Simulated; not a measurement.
**What spin–orbit coupling does to the bands of SrHg**

```xyz
2
Lattice="3.9630 0.0000 0.0000 0.0000 3.9630 0.0000 0.0000 0.0000 3.9630" Properties=species:S:1:pos:R:3 pbc="T T T"
Sr    1.9815    1.9815    1.9815
Hg    0.0000    0.0000    0.0000
```

Atom numbers follow the list: Sr1, Hg2.

The conventional cell has a = 3.963 Å, b = 3.963 Å, c = 3.963 Å, α = 90.00°, β = 90.00°, γ = 90.00°. Around Sr (atom 1) lie 8 Hg at 3.43 Å. Hg (atom 2) has 8 Sr at 3.43 Å as nearest neighbours.

The cell is the one relaxed in the Materials Project (mp-542), not relaxed further here; entries there can be hypothetical.

Levels of theory: DFT, PBE, all-electron LAPW, scalar-relativistic; DFT, PBE, all-electron LAPW, Dirac equation with spin-orbit coupling.

Numerical set-up: a Γ-centred 9×9×9 k mesh, Fermi–Dirac smearing of 0.05 eV, basis error target 1 meV/atom, no spin polarisation.

Levels between -6 and 4 eV, each run counted from its own valence-band top where it has a gap, else its Fermi level. Scalar levels are listed once for both spins; with the coupling every spinor state is counted. Levels near the edges of the range can cross them.

At Γ (0.000, 0.000, 0.000) the scalar-relativistic levels are 1.58 (×2). What are they with spin–orbit coupling?

1.54 (×4), 3.04 (×2).

At R (0.500, 0.500, 0.500) the scalar-relativistic levels are -2.48, -0.89 (×3). What are they with spin–orbit coupling?

-2.50 (×2), -1.42 (×2), -0.75 (×4).

At X (0.000, 0.500, 0.000) the scalar-relativistic levels are -4.69, -2.51, 1.65, 2.20 (×2). What are they with spin–orbit coupling?

-4.68 (×2), -2.59 (×2), 1.60 (×2), 1.91 (×2), 2.32 (×2).

Time and hardware: of two timed runs behind this (inputs of 2 atoms), the shorter took 14 s of wall time and the longer 2.5 min, on one thread (processor not recorded). Launch command: `dft run input.yaml --threads 1 --pin off --max-ram 2048MiB --backend cpu --events-out ev --progress --plain --runs-dir out`. The program was a development build.
